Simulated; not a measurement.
HgSe: the change of energy less free atoms and pressure with volume per atom

Periodic Kohn-Sham DFT of a crystal at fixed atoms; pressure and stress are positive in compression; the energy is the free energy less that of spherical unpolarised free atoms; site moments are those in the method's own spheres, positive along +z. The results are calculated, by an electronic-structure code.

Cell of the first row (space group Fm-3m, No. 225):
```
cell vectors (Å)
   0.0000     2.8654     2.8654
   2.8654     0.0000     2.8654
   2.8654     2.8654     0.0000
atoms (fractions of the cell vectors)
Hg  0.00000  0.00000  0.00000
Se  0.50000  0.50000  0.50000
```

Settings of every row: method all-electron LAPW; functional PBEsol; relativity scalar; k mesh 10x10x10; filling fermi-dirac; smearing width 0.03 eV; basis error target 0.25 meV/atom; nucleus gaussian.

Atom start moment: 0 on all atoms.

Limits: no spin-orbit coupling on heavy atoms; the cell comes from a prototype or a list of computed structures and needn't be the stable phase.

```
row  volume per atom (Å³)  energy less free atoms (eV/atom)  pressure (GPa)
  1                23.525                           -2.3155          -2.283
  2                24.015                           -2.3067          -3.446
  3                24.506                                 ?               ?
  4                24.996                           -2.2796          -5.336
  5                25.486                           -2.2621          -6.098
```

Question: what energy less free atoms and pressure should row 3 give?

Worked fit of energy less free atoms. Take u = (V_r/V)^(2/3) − 1 with V_r = 24.505 Å³ an atom, which is twice the finite (Eulerian) strain; such expansions in the strain, on which the Birch-Murnaghan equation of state is built, carry the rest volume and the bulk modulus. The shown rows have u = 0.02758, 0.01356, -0.01314, -0.02583. Least squares give energy less free atoms = −2.29461 − 1.0168 × u + 9.39 × u² eV/atom; a straight line predicts inner rows, each left out in turn, worse (root mean square 0.0039 against 7.2e-05 eV/atom). All shown rows lie on it to the printed digit. The withheld row has u = -3e-05, so the fit gives −2.29461 − 1.0168 × (-3e-05) + 9.39 × (-3e-05)² = -2.2946 eV/atom.

The calculation gave -2.2946 eV/atom. The fit meets it to the printed digit.

Worked fit of pressure. Take u = (V_r/V)^(2/3) − 1 with V_r = 24.505 Å³ an atom, which is twice the finite (Eulerian) strain; such expansions in the strain, on which the Birch-Murnaghan equation of state is built, carry the rest volume and the bulk modulus. The shown rows have u = 0.02758, 0.01356, -0.01314, -0.02583. Least squares give pressure = −4.4571 + 70.875 × u + 286.7 × u² GPa; a straight line predicts inner rows, each left out in turn, worse (root mean square 0.12 against 0.007 GPa). The rows lie off it by 0.001, -0.003, 0.003, -0.001. The withheld row has u = -3e-05, so the fit gives −4.4571 + 70.875 × (-3e-05) + 286.7 × (-3e-05)² = -4.459 GPa.

The calculation gave -4.457 GPa. The fit lies 0.002 GPa (0.052 % of the column's range) below it; its largest miss of a shown row is 0.003 GPa.

Time and hardware: 5 timed runs behind this (inputs of 2 atoms) took 33 to 55 s of wall time each (median 37 s), on one thread (processor not recorded). The program was a development build.
